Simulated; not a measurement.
**HgAs2O6: the band gap up the ladder of functionals**

The task here is to estimate one member of a computed series from the others.

Code: an electronic-structure code. PAW datasets, plane waves. (Simulation; spin polarisation is off.)

## The cell

The cell was relaxed beforehand with r2SCAN+rVV10.

The symmetry is P-31m (No. 162, trigonal); conventional cell a = 4.861 Å, c = 4.997 Å, 11.36 Å³ an atom. Near Hg stand 6 O at 2.36 Å; near As stand 6 O at 1.83 Å; near O stand 2 As at 1.83 Å and 1 Hg at 2.36 Å.

The structure in full:

Space group P-31m (No. 162). a = 4.861 Å, b = 4.861 Å, c = 4.997 Å, α = 90.00°, β = 90.00°, γ = 120.00°
| atom | site | symmetry | x | y | z |
| --- | --- | --- | --- | --- | --- |
| Hg | 1a | -3.m | 0.0000 | 0.0000 | 0.0000 |
| As | 2d | 3.2 | 0.3333 | 0.6667 | 0.5000 |
| O | 6k | ..m | 0.3791 | 0.0000 | 0.2951 |

The first run:

input.yaml

```yaml
crystal:
  lattice:
    - [4.8612128252, 0.0, 0.0]
    - [-2.4306064126, 4.2099337998, 0.0]
    - [0.0, 0.0, 4.996794836]
  atoms:
    - { symbol: Hg, position: [0.0, 0.0, 0.0] }
    - { symbol: As, position: [0.3333333333, 0.6666666667, 0.5] }
    - { symbol: As, position: [0.6666666667, 0.3333333333, 0.5] }
    - { symbol: O, position: [0.3790567377, 0.0, 0.2950692885] }
    - { symbol: O, position: [0.0, 0.3790567377, 0.2950692885] }
    - { symbol: O, position: [0.6209432623, 0.6209432623, 0.2950692885] }
    - { symbol: O, position: [0.0, 0.6209432623, 0.7049307115] }
    - { symbol: O, position: [0.6209432623, 0.0, 0.7049307115] }
    - { symbol: O, position: [0.3790567377, 0.3790567377, 0.7049307115] }
kpoints:
  mp_grid: { grid: [6, 6, 6] }
  band_path:
    path:
      - [[0.0, 0.0, 0.0], [0.5, 4.812242869001e-17, -8.454577707319e-33], [0.3333333333333, 0.3333333333333, -5.195161774345e-33], [0.0, 0.0, 0.0], [6.628819043779e-49, -7.655102265787e-50, 0.5], [0.5, 4.812242869001e-17, 0.5], [0.3333333333333, 0.3333333333333, 0.5], [6.628819043779e-49, -7.655102265787e-50, 0.5]]
      - [[0.5, 4.812242869001e-17, 0.5], [0.5, 4.812242869001e-17, -8.454577707319e-33]]
      - [[0.3333333333333, 0.3333333333333, 0.5], [0.3333333333333, 0.3333333333333, -5.195161774345e-33], [0.3333333333333, 0.3333333333333, -0.5]]
    npoints: 10
hamiltonian:
  xc: pbe
scf:
  occupations: { method: fermi_dirac, width: 0.02 }
  n_extra_bands: 6
output:
  forces: true
  stress: true
  eigenvalues: true
```

Command:

```sh
dft run input.yaml --threads 2 --pin off --max-ram 29491MiB --backend cpu --events-out ev --progress --plain --runs-dir out
```

Among the steps run: PBE bands along the symmetry lines; r2SCAN at the same geometry; Single point with HSE06; PBE+SOC at the same geometry; PBE0.

One table of the session follows, with a row left open; its other results are not shown here.

| level | gap (eV) |
| --- | --- |
| PBE | 1.05 |
| r2SCAN | 1.54 |
| HSE06 | 2.64 |
| PBE+SOC | ? |
| PBE0 | 3.35 |

Q: Estimate the row for PBE+SOC from the others.

The run gave: gap (eV): 0.99. In the column «gap (eV)» it is the lowest.

Meshes: PBE 6×6×6, r2SCAN 6×6×6, HSE06 6×6×4, PBE+SOC 6×6×6, PBE0 6×6×4

The gap runs from 0.99 eV (PBE+SOC) to 3.35 eV (PBE0). PBE reaches 40 % of the HSE06 value, and r2SCAN 58 %. PBE0 lies 0.71 eV above HSE06, which differs from it by screening the long-range exchange.

Limits of these values: Warnings in the runs' records: stress exchange threshold loose, stress scf threshold loose.

Run times: 5 timed runs behind this (inputs of 9 atoms) took 14 s to 4.2 min of wall time each (median 43 s), on 2 threads of AMD EPYC 7R13 (Zen 3), plus one NVIDIA H100 GPU for 3 of the runs. Of these: PBE band structure, 14 s on 2 threads; r2SCAN single point, 16 s on 2 threads; PBE0 single point, 2.6 min on one NVIDIA H100 GPU, with 2 threads; HSE06 single point, 4.2 min on one NVIDIA H100 GPU, with 2 threads. This isn't a like-for-like benchmark. The hosts were shared, and the program was a development build.
